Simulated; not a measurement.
# BiSe: single point with PBE

Crystal: BiSe.

```
CELL_PARAMETERS angstrom
0.00000 2.99500 2.99500
2.99500 0.00000 2.99500
2.99500 2.99500 0.00000
ATOMIC_POSITIONS crystal
Bi 0.00000 0.00000 0.00000
Se 0.50000 0.50000 0.50000
```

Measurements of this composition are mostly on another form, of space group No. 164.

```json
{
 "Program": "unnamed code",
 "Task": "single point",
 "Functional": "PBE",
 "Potentials or basis": "built-in PAW",
 "Cutoff": "420 eV (not typed: the program's choice for these potentials)",
 "k mesh": "8 × 8 × 8",
 "Occupations": "gaussian, width 0.029 eV",
 "Spin": "no spin polarisation"
}
```

```yaml
Pressure: 5.9 GPa
Band_gap_on_the_k_mesh: none (metal or under the smearing width)
```

Levels at points of the mesh, in eV from the Fermi level:
```
             k point  band 13  band 14  band 15  band 16  band 17  band 18
  (0.00, 0.00, 0.00)    -3.17    -3.17    -3.17     2.79     2.79     2.79
 (0.00, 0.00, -0.50)    -2.63    -2.63    -1.58    -1.34    -0.34    -0.34
(0.00, -0.50, -0.50)    -6.62    -4.73    -4.73     2.34     4.03     4.03
```

Wall time 1.3 s on 2 threads of Arm Neoverse V2, with other jobs on the host, peak memory 0.33 GiB.

Caveat: spin-orbit coupling is left out, which moves the levels of the heavy elements.
